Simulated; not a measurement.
All numbers below come from DFT PBEsol, scalar-relativistic, plane waves, PAW. Settings: cutoff 420 eV, Γ-centred meshes no coarser than 0.19 Å⁻¹ for metals and 0.3 Å⁻¹ for insulators (2π included), Gaussian smearing.

All energies are static (0 K, no zero-point motion). Larger cells and other orderings weren't all tried, so the list isn't exhaustive. The k mesh leaves about 4 meV/atom of noise in metals. No dispersion correction is applied, so the spacing between layers, chains or molecules is poorly fixed, and with it the volume and density (Br Cmce). No run is spin-polarised.

15 distinct structures were compared, and only named types are asked about.

Task: Which is lower for Br, the simple cubic or the iodine structure, and by how much?

Result: The iodine structure, by 380 meV/atom. It takes 30.9 Å³/atom against 27.5.

Cost: 22 of the runs behind this took 8.6 s to 3.8 min of wall time each (median 42 s), on 1 to 2 threads of Arm Neoverse V1 or Arm Neoverse V2 (where recorded). Some hosts were shared, so the times are rough. The program was a development build.
